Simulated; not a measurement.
# ZnO: the effect of functional

The system is ZnO.

```
Zn O
1.0
     3.22085    0.00000    0.00000
    -1.61042    2.78934    0.00000
     0.00000    0.00000    6.98488
Zn O
2 2
Cartesian
  0.0000 0.0000 1.7462
  0.0000 0.0000 5.2387
  1.6104 0.9298 5.2387
  0.0000 1.8596 1.7462
```

Measurements of this composition are mostly on another form, of space group No. 186.

The cell isn't the ideal one: volume scaled by 0.94.

Alike in all runs:

| Quantity | Value |
| --- | --- |
| Program | unnamed code |
| Task | single point |
| Potentials or basis | all-electron LAPW, scalar-relativistic |
| Cutoff | 451 eV (chosen from the basis error) |
| Basis error allowed | 0.002 eV/atom |
| k mesh | 9 × 9 × 4 |
| Occupations | fermi-dirac, width 0.05 eV |
| Spin | no spin polarisation |

| functional | gap on the mesh (eV) | pressure (GPa) |
| --- | --- | --- |
| LDA | 0.76 | -2.7 |
| PBEsol | ? | ? |
| r2SCAN | 1.14 | 1.6 |

**Question.** What does the run with functional PBEsol give?

**Answer.** gap on the mesh 0.76 eV; pressure 1.3 GPa.

Caveats: an odd mesh through Γ misses points on the zone boundary, where band edges often lie.

Wall-clock times with 4 atoms in the input: LDA single point, 19 s; PBEsol single point, 20 s; r2SCAN single point, 22 s. They ran on 2 threads of Arm Neoverse V2. This isn't a like-for-like benchmark. The hosts were shared, so the times are rough. The program was a development build.
